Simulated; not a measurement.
Structure: a 20-atom cell of Li2SO5H2 (P2_1) from a materials database, at its r2SCAN minimum. Space group P2_1 (No. 4), monoclinic; a = 5.456 Å, b = 4.820 Å, c = 8.134 Å, β = 107.0° in the conventional setting, 10.23 Å³ an atom. Li is surrounded by 4 O at 1.91–1.94 Å; Li is surrounded by 4 O at 1.91–1.98 Å; H is surrounded by 1 O at 0.97 Å; S is surrounded by 4 O at 1.47–1.48 Å; O is surrounded by 1 S at 1.48 Å and 2 Li at 1.92 Å; O is surrounded by 2 H at 0.97 Å and 1 Li at 1.91 Å; O is surrounded by 1 S at 1.48 Å and 2 Li at 1.95–1.96 Å (further sites aren't listed).

```yaml
crystal:
  lattice:
    - [5.45589, 0.00000, 0.00178]
    - [0.00000, 4.82000, 0.00000]
    - [-2.38641, 0.00000, 7.77580]
  atoms:
    - { symbol: Li, position: [0.44070, 0.00784, 0.60474] }
    - { symbol: Li, position: [0.30412, 0.49797, 0.99328] }
    - { symbol: Li, position: [0.55930, 0.50784, 0.39526] }
    - { symbol: Li, position: [0.69588, 0.99797, 0.00672] }
    - { symbol: H, position: [0.00707, 0.37357, 0.45139] }
    - { symbol: H, position: [0.97173, 0.61602, 0.31495] }
    - { symbol: H, position: [0.99293, 0.87357, 0.54861] }
    - { symbol: H, position: [0.02827, 0.11602, 0.68505] }
    - { symbol: S, position: [0.70890, 0.49550, 0.79187] }
    - { symbol: S, position: [0.29110, 0.99550, 0.20813] }
    - { symbol: O, position: [0.56462, 0.38374, 0.62091] }
    - { symbol: O, position: [0.43538, 0.88374, 0.37909] }
    - { symbol: O, position: [0.08621, 0.04376, 0.59122] }
    - { symbol: O, position: [0.39748, 0.87447, 0.07579] }
    - { symbol: O, position: [0.67633, 0.80117, 0.78995] }
    - { symbol: O, position: [0.32367, 0.30117, 0.21005] }
    - { symbol: O, position: [0.60252, 0.37447, 0.92421] }
    - { symbol: O, position: [0.91379, 0.54376, 0.40878] }
    - { symbol: O, position: [0.98108, 0.42076, 0.82883] }
    - { symbol: O, position: [0.01892, 0.92076, 0.17117] }
```

4 runs of a plane-wave code on this cell differ in the functional (and in the settings that go with it). Levels are in eV from each run's valence top; v1 is the last filled band, c1 the first empty one.

Run A, mean stress -0.6 GPa (compression positive):
```
point     v5     v3     v1     c1     c2     c3
    Γ  -0.41  -0.25   0.00   7.70   9.93  10.99
    Z  -0.33  -0.18  -0.02   9.62   9.62  10.71
    D  -0.32  -0.18  -0.03  10.12  10.12  10.25
    B  -0.55  -0.26  -0.06   8.40   8.82  11.11
    A  -0.66  -0.17  -0.04   9.21   9.65  10.41
    E  -0.37  -0.15  -0.08  10.09  10.09  10.74
```

Run B, mean stress 0.0 GPa (compression positive):
```
point     v5     v3     v1    c1    c2    c3
    Γ  -0.40  -0.24   0.00  6.48  8.70  9.72
    Z  -0.32  -0.17  -0.02  8.39  8.39  9.46
    D  -0.30  -0.17  -0.03  8.88  8.88  9.01
    B  -0.53  -0.25  -0.05  7.18  7.60  9.85
    A  -0.63  -0.17  -0.04  7.99  8.42  9.17
    E  -0.36  -0.15  -0.08  8.89  8.89  9.48
```

Run C, mean stress +4.3 GPa (compression positive):
```
point     v5     v3     v1    c1    c2    c3
    Γ  -0.40  -0.24   0.00  5.89  8.02  8.97
    Z  -0.32  -0.17  -0.02  7.73  7.73  8.73
    D  -0.30  -0.17  -0.03  8.21  8.21  8.32
    B  -0.52  -0.25  -0.05  6.56  6.97  9.08
    A  -0.62  -0.16  -0.03  7.34  7.73  8.44
    E  -0.36  -0.15  -0.08  8.19  8.19  8.74
```

Run D, mean stress -0.7 GPa (compression positive):
```
point     v5     v3     v1     c1     c2     c3
    Γ  -0.41  -0.25   0.00   8.47  10.71  11.78
    Z  -0.33  -0.18  -0.02  10.40  10.40  11.49
    D  -0.32  -0.18  -0.03  10.90  10.90  11.04
    B  -0.55  -0.26  -0.06   9.18   9.60  11.90
    A  -0.66  -0.17  -0.04  10.00  10.43  11.19
    E  -0.37  -0.15  -0.08  10.88  10.88  11.52
```

**Question.** Match the runs to PBE, r2SCAN, HSE06, PBE0.

**Answer.** A is HSE06, B is r2SCAN, C is PBE, D is PBE0. In order of the gap: PBE 5.89, r2SCAN 6.48, HSE06 7.70, PBE0 8.47 eV. The stress vanishes for r2SCAN, which relaxed the cell.

No spin polarisation and no zero-point or thermal motion.

The stress of a hybrid is loosely converged in these runs.

The meshes of the hybrids are coarse, so their gaps aren't converged to the digits shown.

Wall times with 20 atoms in the input: PBE band structure, 8 s; r2SCAN single point, 20 s; r2SCAN relaxation, 26 s; PBE relaxation, 27 s; HSE06 single point, 72 s; PBE0 single point, 76 s. They ran on one NVIDIA H100 GPU, with 2 threads of AMD EPYC 7R13 (Zen 3). The times give a sense of scale, and aren't a controlled comparison. The hosts were shared with other jobs. The program was a development build.
